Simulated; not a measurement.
ZrO₂: symmetry broken, then relaxed

All numbers below come from DFT r2SCAN, scalar-relativistic, plane waves, PAW. Settings: plane waves to 500 eV, k-mesh 4×6×4 (Γ-centred), Gaussian smearing 0.05 eV. No spin polarisation. Energies are free energies at this smearing, counted from the undisturbed cell; pressure is positive in compression.

Zero of the scan (relaxed at this level; this form isn't the usual structure):

```
CELL_PARAMETERS angstrom
5.57707 0.00000 0.00000
0.00000 3.34968 0.00000
0.00000 0.00000 6.49697
ATOMIC_POSITIONS crystal
Zr 0.75220 0.25000 0.10862
Zr 0.24780 0.75000 0.89138
Zr 0.25220 0.25000 0.39138
Zr 0.74780 0.75000 0.60862
O 0.97656 0.75000 0.33987
O 0.02344 0.25000 0.66013
O 0.47656 0.75000 0.16013
O 0.52344 0.25000 0.83987
O 0.86057 0.75000 0.92431
O 0.13943 0.25000 0.07569
O 0.36057 0.75000 0.57569
O 0.63943 0.25000 0.42431
```

The atoms are displaced (Å, in the unstrained cell):

```tsv
atom	ux	uy	uz
Zr1	-0.033	-0.047	0.085
Zr2	-0.040	0.161	0.112
Zr3	-0.275	0.017	-0.004
Zr4	0.129	-0.007	0.187
O5	0.073	-0.142	-0.071
O6	0.058	0.122	0.000
O7	0.084	0.040	-0.228
O8	-0.050	-0.067	0.026
O9	0.119	0.074	0.085
O10	0.030	-0.107	-0.139
O11	0.081	-0.012	-0.025
O12	-0.176	-0.033	-0.028
```

The cell is strained by (0.0320, -0.0416, 0.0643, -0.0464, 0.1867, -0.0028) (xx, yy, zz, yz, xz, xy; engineering shear). Cell and atoms are then relaxed.

Q: Does the relaxation return to the undisturbed structure?

A: Yes (up to a choice of domain or origin): same space group and volume, and an energy 0.0 meV/atom from it. The disturbance itself cost 606.0 meV/atom. The final space group reads Pnma (tolerance 0.05 Å) and the volume changes by -0.01 %.

Final structure:

```
Zr O
1.0
     5.57695    0.00012    0.00069
     0.00007    3.34941   -0.00022
     0.00081   -0.00043    6.49707
Zr O
4 8
Direct
  0.75219 0.25004 0.10862
  0.24781 0.74995 0.89138
  0.25219 0.24995 0.39136
  0.74781 0.75005 0.60864
  0.97661 0.74998 0.33988
  0.02339 0.25003 0.66012
  0.47653 0.75002 0.16015
  0.52347 0.24997 0.83986
  0.86058 0.75001 0.92433
  0.13942 0.24999 0.07567
  0.36057 0.74999 0.57570
  0.63944 0.25001 0.42429
```

The relaxation, step by step (energy from the first step; small jumps at an unchanged geometry come where the plane waves are selected anew for the new cell):

```
step  ΔE (meV/atom) largest force component (eV/Å) pressure (GPa)
   1            0.0                           8.873            9.85
   2         -451.9                           3.606           -0.65
   3         -565.4                           1.895            1.72
   4         -606.0                           0.105           -0.30
   5         -606.4                           0.012            0.05
   6         -606.4                           0.002            0.00
   7         -606.0                           0.002            0.02
```

Cost: 3 runs of about 16 core-minutes in all, on Arm Neoverse V1 (shared hosts).